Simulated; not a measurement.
# ZrN: strain and displacement

```
Zr N
1.0
     0.00000    2.28423    2.28423
     2.28423    0.00000    2.28423
     2.28423    2.28423    0.00000
Zr N
1 1
Cartesian
  0.0000 0.0000 0.0000
  2.2842 2.2842 2.2842
```

Atoms are numbered in the order listed.

The cell comes from COD entry 4303945, which wasn't checked; take it as a given geometry.

Spin polarisation is left out, and whether a magnetic state lies lower isn't shown here.

Level of theory: DFT, LDA, all-electron LAPW, scalar-relativistic.

Sampling and basis: a Γ-centred 9×9×9 k mesh, Fermi–Dirac smearing of 0.03 eV, basis error target 0.25 meV/atom, no spin polarisation.

The unchanged cell is at -7.65 GPa.

In a metal, stresses and small energies carry noise from the k mesh.

x, y and z are the Cartesian axes of the cell as listed; fractional coordinates follow a strain, and an engineering shear is twice the off-diagonal strain component.

With this change (equal xy, yz and zx engineering shear strains of -2 %), what becomes of the energy and stress?

Energy change +4 meV/atom; stress change (xx, yy, zz, yz, xz, xy) 0.01, 0.01, 0.01, 2.01, 2.01, 2.01 GPa, compression positive.

With this change (equal xy, yz and zx engineering shear strains of -1 %), what becomes of the energy and stress?

Energy change under 1 meV/atom; stress change (xx, yy, zz, yz, xz, xy) 0.00, 0.00, 0.00, 0.81, 0.81, 0.81 GPa, compression positive.

With equal xy, yz and zx engineering shear strains of +1 %: energy change under 1 meV/atom; stress change (xx, yy, zz, yz, xz, xy) 0.00, 0.00, 0.00, -0.95, -0.95, -0.95 GPa, compression positive.

With this change (equal xy, yz and zx engineering shear strains of +2 %), what becomes of the energy and stress?

Energy change +4 meV/atom; stress change (xx, yy, zz, yz, xz, xy) 0.03, 0.03, 0.03, -2.21, -2.21, -2.21 GPa, compression positive.

Run times: 5 timed runs behind this (inputs of 2 atoms) needed 13 to 18 s of wall time each (median 15 s), on one thread of Intel Xeon Platinum 8259CL (Skylake/Cascade Lake) or Intel Xeon Platinum 8488C (Sapphire Rapids). Launch command: `dft run input.yaml --threads 1 --pin off --max-ram 3072MiB --backend cpu --events-out ev --progress --plain --runs-dir out`. The hosts were shared with other jobs. The program was a development build.
